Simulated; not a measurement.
Input and command of a calculation (plane waves; scalar-relativistic PAW potentials unless the input names others):

```yaml
crystal:
  lattice:
    - [0.0, 3.636596425, 3.636596425]
    - [3.636596425, 0.0, 3.636596425]
    - [3.636596425, 3.636596425, 0.0]
  atoms:
    - { symbol: Sr, position: [0.0, 0.0, 0.0] }
    - { symbol: Cl, position: [0.25, 0.25, 0.25] }
    - { symbol: Cl, position: [0.75, 0.75, 0.75] }
basis:
  ecutwfc: 420
kpoints:
  mp_grid: { grid: [6, 6, 6] }
hamiltonian:
  xc: lda
scf:
  occupations: { method: gaussian, width: 0.02 }
  max_iter: 100
output:
  forces: true
  eigenvalues: true
  stress: true
total_charge: 10
```

```bash
dft run input.yaml --threads 1 --pin off --max-ram 1331MiB --backend cpu --events-out ev --progress --plain --runs-dir out
```

Abridged log:
```
Pseudopotentials: kind: paw
Pseudopotential: Sr, paw, valence charge 10, recommended cutoff 420 eV (normal)
Pseudopotential: Cl, paw, valence charge 7, recommended cutoff 420 eV (normal)
Functional definition: SPW92
Crystal: 3 atoms, lattice volume = 96.187 Å³
Basis set: ecut = 420 eV, 1893 PW (Γ)
Bands: 11, of which v1, the nominal top of the filled ones, is band 7 counted from 1 (6 counted from 0)
Symmetry: 48 space group operations
Space group: Fm-3m (ITA 225), of the structure as read, at distance tolerance 4.6e-5 Å
k-points: 16 of 216
Initial density: superposition of atomic densities (neutral atoms scaled as one to the charged cell's electrons: chi_scale 0, normalization atom), corrected by the library's trained network
Initial wavefunctions: pseudopotential atomic-orbital guess
Functional: x = slater, c = lda
SCF iter   1: F=—  HF=-5558.920767 eV  |F-HF|=—  |Δ(HF+E_count)|=         —  Δρ=2.34e-1  dr2=8.82e1  ethr=1.77e-3  ⟨swp⟩=10.4  Hψ=1899  notcnv=0
SCF iter   2: F=—  HF=-5513.611571 eV  |F-HF|=—  |Δ(HF+E_count)|=    4.53e1  Δρ=1.46e-1  dr2=2.38e1  ethr=1.77e-3  ⟨swp⟩=5.0  Hψ=826  notcnv=0
SCF iter   3: F=—  HF=-5510.753132 eV  |F-HF|=—  |Δ(HF+E_count)|=    2.86e0  Δρ=7.58e-2  dr2=1.28e1  ethr=1.77e-3  ⟨swp⟩=3.0  Hψ=558  notcnv=0
SCF iter   4: F=—  HF=-5506.243798 eV  |F-HF|=—  |Δ(HF+E_count)|=    4.51e0  Δρ=5.25e-2  dr2=5.80e0  ethr=1.77e-3  ⟨swp⟩=3.0  Hψ=514  notcnv=0
SCF iter   5: F=—  HF=-5509.056898 eV  |F-HF|=—  |Δ(HF+E_count)|=    2.81e0  Δρ=2.37e-1  dr2=1.28e2  ethr=1.77e-3  ⟨swp⟩=4.1  Hψ=586  notcnv=0  recentre
SCF iter   6: F=—  HF=-5509.400795 eV  |F-HF|=—  |Δ(HF+E_count)|=   3.44e-1  Δρ=6.45e-2  dr2=9.70e0  ethr=1.77e-3  ⟨swp⟩=3.1  Hψ=574  notcnv=0  defer=1
SCF iter   7: F=—  HF=-5508.244304 eV  |F-HF|=—  |Δ(HF+E_count)|=    1.16e0  Δρ=5.88e-2  dr2=7.92e0  ethr=1.77e-3  ⟨swp⟩=2.5  Hψ=398  notcnv=0
SCF iter   8: F=—  HF=-5506.732244 eV  |F-HF|=—  |Δ(HF+E_count)|=    1.51e0  Δρ=4.75e-2  dr2=5.22e0  ethr=1.77e-3  ⟨swp⟩=2.1  Hψ=419  notcnv=0
   ...
SCF iter  13: F=—  HF=-5505.115511 eV  |F-HF|=—  |Δ(HF+E_count)|=   1.51e-1  Δρ=2.14e-3  dr2=9.39e-3  ethr=1.77e-3  ⟨swp⟩=1.5  Hψ=295  notcnv=0
SCF iter  14: F=—  HF=-5505.117975 eV  |F-HF|=—  |Δ(HF+E_count)|=   2.46e-3  Δρ=4.04e-3  dr2=3.59e-2  ethr=6.71e-5  ⟨swp⟩=2.1  Hψ=273  notcnv=0
SCF iter  15: F=—  HF=-5505.116239 eV  |F-HF|=—  |Δ(HF+E_count)|=   1.74e-3  Δρ=2.56e-3  dr2=1.44e-2  ethr=6.71e-5  ⟨swp⟩=1.0  Hψ=176  notcnv=0
SCF iter  16: F=—  HF=-5505.115562 eV  |F-HF|=—  |Δ(HF+E_count)|=   6.77e-4  Δρ=1.47e-3  dr2=4.75e-3  ethr=6.71e-5  ⟨swp⟩=1.0  Hψ=176  notcnv=0
SCF iter  17: F=—  HF=-5505.115230 eV  |F-HF|=—  |Δ(HF+E_count)|=   3.32e-4  Δρ=6.03e-5  dr2=6.10e-6  ethr=3.39e-5  ⟨swp⟩=1.8  Hψ=189  notcnv=0
SCF iter  18: F=—  HF=-5505.115225 eV  |F-HF|=—  |Δ(HF+E_count)|=   5.10e-6  Δρ=7.77e-6  dr2=6.62e-8  ethr=7.14e-10  ⟨swp⟩=5.4  Hψ=1184  notcnv=0
SCF iter  19: F=—  HF=-5505.115226 eV  |F-HF|=—  |Δ(HF+E_count)|=   1.50e-7  Δρ=1.20e-5  dr2=3.35e-7  ethr=4.73e-10  ⟨swp⟩=2.6  Hψ=280  notcnv=0  recentre
SCF iter  20: F=-5505.115225 eV  HF=-5505.115225 eV  |F-HF|=1.13e-8  |Δ(HF+E_count)|=   2.31e-8  Δρ=2.49e-6  dr2=1.30e-8  ethr=4.73e-10  ⟨swp⟩=3.0  Hψ=651  notcnv=0
SCF 1 converged in 20 iterations: F = -5505.115225 eV  dr2 = 1.30e-8
SCF converged after 20 iterations
Free energy (F): -5505.115225 eV
Harris-Foulkes:  -5505.115225 eV  (|F-HF|=1.13e-8)
Internal energy: -5505.110623 eV  (E = F + TS)
E sigma→0 (E₀):  -5505.112924 eV
Entropy (-TS):   -0.004603 eV (-1.534 meV/atom)
Fermi energy:    -9.471712 eV
--- Forces (eV/Å), atoms counted from 1 ---
  atom   1  Sr     0.00000000     0.00000000     0.00000000
  atom   2  Cl     0.00000000     0.00000000     0.00000000
  atom   3  Cl     0.00000000     0.00000000     0.00000000
--- Stress (GPa, compression-positive) ---
      -10.558801       0.000000       0.000000
        0.000000     -10.558801       0.000000
        0.000000       0.000000     -10.558801
  P = ⅓ Tr σ = -10.5588 GPa (-105.588 kbar)
```

**Question.** Find the fault.

**Answer.** The fault is a net charge on a solid that should be neutral, 10 electrons a cell too few, offset by a uniform background, so that energy and pressure hang on that convention (total_charge: not typed → 10, the first being the value of the sound run). Setting it back cures it. The run converged all the same, with a total energy on another zero, pressure -10.56 GPa (with the neutralising background of the charged cell), largest force 0.000 eV/Å, no gap on the mesh, so convergence alone doesn't show that an input is right. A reference run from the same start on usual settings converged with pressure -5.61 GPa, largest force 0.000 eV/Å, gap on the mesh 4.43 eV.

Time and hardware: of two timed runs behind this (inputs of 3 atoms), the shorter took 6.2 s of wall time and the longer 16 s, on one thread (processor not recorded). For example: LDA single point, 6.2 s. The program was a development build.
